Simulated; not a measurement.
**Na₄Hf₂Ge₃O₁₂ — ²³Na NMR of the central transition**

Cell: a Materials Project structure (computed, not necessarily an observed phase), atoms as given.

Space group R-3c:H (No. 167); a = 9.4383, c = 22.1978 Å, γ = 120.00°.

```
site  Wyckoff  site symmetry       x       y       z
 Na1       6b            -3.  0.0000  0.0000  0.0000
 Na2      18e             .2  0.9529  0.6667  0.4167
  Hf      12c             3.  0.0000  0.0000  0.3568
  Ge      18e             .2  0.3727  0.3333  0.5833
 O19      36f              1  0.0166  0.1960  0.6860
 O31      36f              1  0.8412  0.0194  0.5812
```

One atom of each set is listed; the run and its k-mesh use a cell of 42 atoms with edges of 9.19, 9.19, 9.19 Å.

Computed with an electronic-structure code: DFT, r2SCAN, plane waves and PAW, scalar-relativistic, 500 eV cutoff, Γ-centred 3×3×3 k-points, Fermi–Dirac smearing 0.02 eV.

²³Na has I = 3/2 and Q = 104.0 mb (Pyykkö 2018); at 35.2 T its Larmor frequency is ν₀ = 396.7 MHz. Only the quadrupole interaction is simulated: positions count from each site's isotropic chemical shift, and J coupling is left out, as are shift anisotropy and dipolar coupling, which fast spinning averages.

Simulated pattern of one Na site (fast magic-angle spinning, Gaussian broadening 0.03 kHz):

(offset (kHz), height): (-0.8873, 0), (-0.8506, 4), (-0.8140, 7), (-0.7773, 7), (-0.7407, 7), (-0.7040, 8), (-0.6674, 8), (-0.6307, 8), (-0.5941, 12), (-0.5574, 44), (-0.5208, 78), (-0.4841, 78), (-0.4475, 59), (-0.4108, 53), (-0.3742, 51), (-0.3375, 50), (-0.3008, 52), (-0.2642, 55), (-0.2275, 62), (-0.1909, 82), (-0.1542, 100), (-0.1176, 71), (-0.0809, 24), (-0.0443, 0)

(1) Which |C_Q| and η does the pattern imply?

Answers

(1) The pattern spans 0.768 kHz before broadening and its centre of gravity is at -0.343 kHz, which fixes P_Q; the places of the horns and steps fix η. That gives P_Q = 2.33 MHz, |C_Q| = 2.32 MHz and η = 0.16, the values that the calculation gives site Na2 (6 O at 2.51–2.61 Å). The other sites have |C_Q| = 2.59 MHz. The sign of C_Q can't be read from the pattern.

The largest force is 0.3 eV/Å, so the atoms aren't at the calculated equilibrium and relaxing them would move these values.

Time and hardware: the run behind this (42 atoms in its input) took 3.1 min on one thread of Arm Neoverse V2, with a peak memory of 2.7 GiB. The command was `dft run input.yaml --threads 1 --pin off --max-ram 3072MiB --backend cpu --events-out ev --progress --plain --runs-dir out`. The host was shared with other jobs. The program was a development build.
